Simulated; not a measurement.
**Cr$_{3}$Ga: input and output**

The input, for the program (plane waves, PAW):

```yaml
crystal:
  lattice:
    - [4.662219, 0.0, 0.0]
    - [0.0, 4.662219, 0.0]
    - [0.0, 0.0, 4.662219]
  atoms:
    - { symbol: Cr, position: [0.25, 0.0, 0.5] }
    - { symbol: Cr, position: [0.5, 0.75, 0.0] }
    - { symbol: Cr, position: [0.75, 0.0, 0.5] }
    - { symbol: Cr, position: [0.5, 0.25, 0.0] }
    - { symbol: Cr, position: [0.0, 0.5, 0.75] }
    - { symbol: Cr, position: [0.0, 0.5, 0.25] }
    - { symbol: Ga, position: [0.0, 0.0, 0.0] }
    - { symbol: Ga, position: [0.5, 0.5, 0.5] }
  symmetry: { tolerance: 0.0003 }
kpoints:
  mp_grid: { grid: [7, 7, 7], shift: [0, 0, 0] }
  band_path:
    path:
      - [0.0, 0.0, 0.0]
      - [0.0, 0.5, 0.0]
      - [0.5, 0.5, 0.0]
      - [0.0, 0.0, 0.0]
      - [0.5, 0.5, 0.5]
      - [0.0, 0.5, 0.0]
    npoints: 10
magnetization:
  noncollinear: true
  spin_orbit: true
scf:
  occupations: { method: fermi_dirac, width: 0.1381 }
  lower_state_search: "off"
  max_iter: 200
hamiltonian:
  pseudopotentials: { kind: paw_fr }
  xc: pbe
basis:
  ecutwfc: 420
  fft_grid_basis: typed
output:
  forces: true
  stress: true
  eigenvalues: true
  bader: true
  populations: true
  elf: true
  write_potential: true
  volumetric_format: npy
  dos:
    e_range: [-12, 8]
    de: 0.05
    projected: { site_lists: { Cr: [Cr], Ga: [Ga] } }
    method: { smearing: { sigma: 0.1, scheme: gaussian } }
checkpoint:
  read: saved_state
```

The run starts from an earlier solution of this cell. The state carries no moments; the state need not be the lowest.

Parts of the output:

```
SCF iter   1: F=—  Δρ=5.24e-3  dr2=3.70e-3  dr2_m=0.00e0 (ungated)  |M|=0.00e0 ∫|m|=0.00e0 μB
SCF iter   2: F=—  Δρ=3.73e-3  dr2=1.83e-3  dr2_m=0.00e0 (ungated)  |M|=0.00e0 ∫|m|=0.00e0 μB
SCF iter   3: F=—  Δρ=3.88e-4  dr2=3.86e-5  dr2_m=0.00e0 (ungated)  |M|=0.00e0 ∫|m|=0.00e0 μB
SCF iter   4: F=—  Δρ=1.42e-4  dr2=1.41e-5  dr2_m=0.00e0 (ungated)  |M|=0.00e0 ∫|m|=0.00e0 μB
SCF iter   5: F=—  Δρ=5.40e-5  dr2=7.47e-7  dr2_m=0.00e0 (ungated)  |M|=0.00e0 ∫|m|=0.00e0 μB
SCF iter   6: F=-27833.7566 eV  Δρ=1.34e-5  dr2=9.92e-8  dr2_m=0.00e0 (ungated)  |M|=0.00e0 ∫|m|=0.00e0 μB
Magnetization: |M| = 0.0000 μB,  M = (+0.0000, +0.0000, +0.0000) μB
Absolute magnetization: 0.0000 μB (∫|m|)
  site 0: m = (+0.0000, +0.0000, +0.0000) μB, |m| = 0.0000 μB  (R = 0.96 Å)
  site 1: m = (+0.0000, +0.0000, +0.0000) μB, |m| = 0.0000 μB  (R = 0.96 Å)
  site 2: m = (+0.0000, +0.0000, +0.0000) μB, |m| = 0.0000 μB  (R = 0.96 Å)
  site 3: m = (+0.0000, +0.0000, +0.0000) μB, |m| = 0.0000 μB  (R = 0.96 Å)
  site 4: m = (+0.0000, +0.0000, +0.0000) μB, |m| = 0.0000 μB  (R = 0.96 Å)
  site 5: m = (+0.0000, +0.0000, +0.0000) μB, |m| = 0.0000 μB  (R = 0.96 Å)
  site 6: m = (+0.0000, +0.0000, +0.0000) μB, |m| = 0.0000 μB  (R = 1.08 Å)
  site 7: m = (+0.0000, +0.0000, +0.0000) μB, |m| = 0.0000 μB  (R = 1.08 Å)
Free energy (F): -27833.7566 eV
Harris-Foulkes:  -27833.7566 eV  (|F-HF|=4.60e-8)
Internal energy: -27833.3674 eV  (E = F + TS)
E sigma→0 (E₀):  -27833.5620 eV
Entropy (-TS):   -0.3892 eV (-48.650 meV/atom)
Fermi energy:    16.8467 eV
--- Per-component energies (eV) ---
  E_band       = -943.9306
  E_kinetic    = 2291.4630
  E_local      = -10588.9338  (includes V_loc(G=0)·N_el)
  E_nonlocal   = 1318.5645
  E_hartree    = 4738.2552
  E_xc         = -978.9494
  E_vxc        = -1188.7027  (∫ρ·V_xc dr)
  E_paw        = -11144.9820  (= ΣΔE_a)
  E_vpaw       = -2252.8707  (= ΣTr[D̂ρ^β])
  E_aug_tail   = 0.0019  (compensation charges beyond the density's cutoff)
  E_ewald      = -13468.7867
  E_smearing   = -0.3892  (= −TS)
--- Stress (GPa, compression-positive) ---
       -8.4801       0.0000       0.0000
        0.0000      -8.4801       0.0000
        0.0000       0.0000      -8.4801
  P = ⅓ Tr σ = -8.4801 GPa (-84.801 kbar)
--- Löwdin populations: 8 sites ---
  site symbol       q [e]
     0     Cr     13.6989
     1     Cr     13.6989
     2     Cr     13.6989
     3     Cr     13.6989
     4     Cr     13.6989
     5     Cr     13.6989
     6     Ga     13.6949
     7     Ga     13.6949
  spilling = 0.0038 (of n_electrons = 110.0000)
--- Bader charges: 8 sites ---
  site symbol  charge [e]  shift [e]  m_x [muB]  m_y [muB]  m_z [muB]
     0     Cr      0.1737     0.0017     0.0000     0.0000     0.0000
     1     Cr      0.1737     0.0017     0.0000     0.0000     0.0000
     2     Cr      0.1737     0.0017     0.0000     0.0000     0.0000
     3     Cr      0.1737     0.0017     0.0000     0.0000     0.0000
     4     Cr      0.1737     0.0017     0.0000     0.0000     0.0000
     5     Cr      0.1737     0.0017     0.0000     0.0000     0.0000
     6     Ga     -0.5211     0.0051     0.0000     0.0000     0.0000
     7     Ga     -0.5211     0.0051     0.0000     0.0000     0.0000
```

Origin: a database entry at a rescaled volume. Caveats: started without moments under time reversal, so no moment could form.

Time and hardware: the run behind this (8 atoms in its input) took 40 s (wall time) on 4 threads (processor not recorded). The program was a development build.
